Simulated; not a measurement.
Crystal: TlBi2.

```
Bi Tl
1.0
     5.70866    0.00000    0.00000
    -2.85433    4.94385    0.00000
     0.00000    0.00000    3.39376
Bi Tl
2 1
Direct
  0.33333 0.66667 0.50000
  0.66667 0.33333 0.50000
  0.00000 0.00000 0.00000
```

The cell is a database's computed one.

| Quantity | Value |
| --- | --- |
| Program | unnamed code |
| Task | relaxation of cell and atoms |
| Functional | PBEsol |
| Potentials or basis | built-in PAW |
| Cutoff | 420 eV (not typed: the program's choice for these potentials) |
| k mesh | 6 × 6 × 8 |
| Occupations | fermi-dirac, width 0.05 eV |
| Spin | no spin polarisation |

At the start: volume 31.93 Å³/atom.

Problem. Where does the relaxation end?

Solution. It ends after 5 steps and the volume is 30.55 Å³/atom (-4.3 %); space group P6/mmm (No. 191, to 0.05 Å).

Step by step:
```
step  energy change (eV)  largest force (eV/Å)  volume (Å³)
   1              0.0000                0.0000        95.78
   2             -0.0257                0.0000        91.07
   3             -0.0263                0.0000        91.70
   4             -0.0263                0.0000        91.65
   5             -0.0255                0.0000        91.65
```

Final structure:
```
CELL_PARAMETERS angstrom
5.62466 0.00000 0.00000
-2.81233 4.87110 0.00000
0.00000 0.00000 3.34511
ATOMIC_POSITIONS crystal
Bi 0.33333 0.66667 0.50000
Bi 0.66667 0.33333 0.50000
Tl 0.00000 0.00000 0.00000
```

Caveat: the plane-wave basis is chosen anew once the cell has moved, so the energies of steps on either side of that aren't comparable; the PAW data sets come from PBE, with cores solved anew for the run's functional, which leaves a small shift of forces and pressure.

Run time: the PBEsol cell relaxation behind this (3 atoms in its input) needed 6.3 s of wall time on 2 threads of Intel Xeon 6975P-C (Granite Rapids), with a peak memory of 0.48 GiB. Command: `dft run input.yaml --threads 2 --pin off --max-ram 5632MiB --backend cpu --events-out ev --progress --plain --runs-dir out`. The host was shared, so the time is rough. The program was a development build.
